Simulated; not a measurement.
A 5-atom cell of CsGeCl3 (R3m) from a materials database, relaxed with r2SCAN. It is trigonal, R3m (No. 160); conventional cell a = 7.715 Å, c = 9.498 Å, 32.64 Å³ an atom. Cs has 12 Cl at 3.87–3.89 Å; Ge has 6 Cl at 2.37–3.10 Å; Cl has 2 Ge at 2.37–3.10 Å and 4 Cs at 3.87–3.89 Å.

The questions ask for values computed with an electronic-structure code on this geometry. (Simulation; spin polarisation is off.)

Given (6×6×6 mesh): The LDA gap is direct at H₂: 1.99 eV.

Problem. Estimate the gap with PBE on 6×6×6.

Solution. The PBE gap is direct at T: 2.13 eV. The gap differs by +0.14 eV from LDA's.

Problem. Estimate the gap with r2SCAN on 6×6×6.

Solution. The r2SCAN gap is direct at T: 2.43 eV. The gap differs by +0.44 eV from LDA's.

Problem. What does HSE06 give for the gap (4×4×4 mesh)?

Solution. With HSE06 the gap is 2.88 eV and direct, at T. The gap differs by +0.88 eV from LDA's.

Problem. How does the gap change from LDA to PBE0 (4×4×4)?

Solution. The PBE0 gap is direct at T: 3.56 eV. The gap differs by +1.57 eV from LDA's.

Problem. Order these levels by the gap that they give, smallest first.
A. r2SCAN
B. HSE06
C. r2SCAN0
D. DDH-PBE0
E. PBE0
F. LDA
G. PBE

Solution. F (1.99 eV), G (2.13 eV), A (2.43 eV), B (2.88 eV), E (3.56 eV), D (3.69 eV), C (3.76 eV).

Problem. Relaxed again with PBEsol, is the cell stable at the zone centre, and where do its optical modes lie?

Solution. The zone-centre optical frequencies run from 39 to 204 cm⁻¹, none imaginary (the rest of the zone wasn't tested). With the long-range field the highest mode reaches 276 cm⁻¹. The program warns that the force constants, and all that is formed from them, aren't settled on this k mesh.

The runs are scalar-relativistic, without spin-orbit coupling.

The meshes of the hybrids are coarse, so their gaps aren't converged to the digits shown.

Run times: 12 timed runs behind this took 5.3 s to 2.7 min of wall time each (median 44 s), on 4 threads of Arm Neoverse V1. Of these: LDA single point, 5.3 s; r2SCAN single point, 11 s; PBE relaxation, 16 s; r2SCAN relaxation, 32 s; HSE06 single point, 1.9 min; r2SCAN0 single point, 2.7 min. Launch command: `dft run input.yaml --threads 4 --pin off --max-ram 5529MiB --backend cpu --events-out ev --progress --plain --runs-dir out`. Each time covers all that its run computed. The hosts were shared, and the program was a development build.
